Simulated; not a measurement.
**From band curvature to drive current**

Plane-wave DFT, PBEsol, scalar-relativistic PAW potentials, cutoff 420 eV, no spin-orbit coupling; no spin polarisation. Relaxed crystals whose conduction band edge is a single valley at Γ; masses by central differences along the Cartesian axes of the standard setting. A star marks a structure that wasn't matched here to a measured phase, so it may never have been made and needn't be stable; unstarred phases aren't always the most stable ones.

```csv
crystal,gap (eV),gap kind,m_x,m_y,m_z (mₑ)
SnO₂ (I4_1/amd)*,1.53,indirect,0.225,0.225,0.201
InGaP₂ (R3m)*,0.66,direct,0.0717,0.0717,0.111
GaN (P6_3mc),1.88,direct,0.173,0.173,0.156
SiS₂ (I-42d),2.90,indirect,0.595,0.595,0.369
SnS₂ (I-42d)*,1.74,direct,0.301,0.301,0.3
AlGaAs₂ (R3m)*,0.82,direct,0.0554,0.0554,0.0818
```

Task: Take a film 5 nm thick, normal along z, current along x, at 300 K. Work out the injection velocity, the density-of-states capacitance and the confinement shift.

Result: For a non-degenerate gas v_T = √(2k_BT/πm_x) = 5.38×10⁶ cm/s ÷ √(m_x/mₑ); one valley with both spins has C_Q = e²√(m_x m_y)/πħ² = 66.9 μF/cm² × √(m_x m_y)/mₑ; hard walls lift the first subband by ħ²π²/(2m_z t²) = 376 meV nm² ÷ (t² m_z/mₑ).
```tsv
crystal	v_T (10⁷ cm/s)	C_Q (μF/cm²)	shift (meV)
SnO₂ (I4_1/amd)*	1.13	15.1	75
InGaP₂ (R3m)*	2.01	4.8	135
GaN (P6_3mc)	1.29	11.6	96
SiS₂ (I-42d)	0.70	39.8	41
SnS₂ (I-42d)*	0.98	20.1	50
AlGaAs₂ (R3m)*	2.29	3.7	184
```

Task: With a gate oxide of 1 nm equivalent thickness (3.45 μF/cm²), which gives the most current per gate overdrive in the ballistic limit?

Result: The gate capacitance is the series value C_G = 1/(1/C_ox + 1/C_Q), and the current goes as C_G v_T: AlGaAs₂ (R3m)* 1.00, InGaP₂ (R3m)* 0.99, GaN (P6_3mc) 0.84, SnO₂ (I4_1/amd)* 0.78, SnS₂ (I-42d)* 0.71, SiS₂ (I-42d) 0.54 (relative). For an isotropic mass C_G v_T peaks where C_Q = C_ox, at about 0.05 mₑ. This measure doesn't part those within 10 % of the top value: AlGaAs₂ (R3m)*, InGaP₂ (R3m)*. C_Q is the degenerate value and v_T the non-degenerate one; at high drain bias only forward-going states fill, which halves C_Q, while degeneracy raises the velocity, so values within about 10 % of each other aren't ranked. Scattering and the charge centroid are left out, and so are side valleys, which confinement lifts less and can make the lowest. Semilocal functionals give gaps too small and so, as a rule, masses too light.

Cost: about 23 core-minutes for the runs cited, on Arm Neoverse N1, Intel Xeon Platinum 8259CL (Skylake/Cascade Lake), Intel Xeon Platinum 8488C (Sapphire Rapids) (shared hosts).